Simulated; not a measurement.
The cell is a 4-atom cell of MgZnO₂ (R-3m) from a materials database; cell and atoms were relaxed with r2SCAN. Around Mg lie 6 O at 2.10 Å; around Zn lie 6 O at 2.14 Å; around O lie 3 Mg at 2.10 Å and 3 Zn at 2.14 Å.

Space group R-3m:H (No. 166). a = 3.001 Å, b = 3.001 Å, c = 14.625 Å, α = 90.00°, β = 90.00°, γ = 120.00°
```
atom  site  symmetry       x       y       z
  Mg    3a       -3m  0.0000  0.0000  0.0000
  Zn    3b       -3m  0.3333  0.6667  0.1667
   O    6c        3m  0.0000  0.0000  0.2523
```

The questions ask for values computed with a plane-wave code on this geometry. The values are computed, spin-unpolarised, and not measurements.

Given (10×10×10 mesh): With PBE the valence top lies at T and the conduction bottom at Γ, 2.68 eV higher; the smallest vertical gap, at Γ, is 3.00 eV.

Problem. Estimate the gap with HSE06 on 6×6×6.

Solution. With HSE06 the valence top lies at T and the conduction bottom at Γ, 4.47 eV higher; the smallest vertical gap, at Γ, is 4.84 eV. The gap differs by +1.79 eV from PBE's.

Problem. Estimate the gap with PBE0 on 6×6×6.

Solution. With PBE0 the valence top lies at T and the conduction bottom at Γ, 5.19 eV higher; the smallest vertical gap, at Γ, is 5.57 eV. The gap differs by +2.51 eV from PBE's.

Problem. Relaxed again with PBEsol, is the cell stable at the zone centre, and where do its optical modes lie?

Solution. The zone-centre optical frequencies run from 162 to 533 cm⁻¹, none imaginary (the rest of the zone wasn't tested). With the long-range field the highest mode reaches 629 cm⁻¹.

Wall-clock times: PBE relaxation (4 atoms), 3.1 s; PBE band structure (4 atoms), 3.4 s; PBEsol relaxation (4 atoms), 8.5 s; r2SCAN relaxation (4 atoms), 19 s; PBE0 single point (4 atoms), 70 s; HSE06 single point (4 atoms), 72 s; PBEsol phonon run, 98 s. They ran on 2 threads of AMD EPYC 9R45 (Zen 5) or Arm Neoverse V2. The times give a sense of scale, and aren't a controlled comparison. The hosts were shared, and the program was a development build.
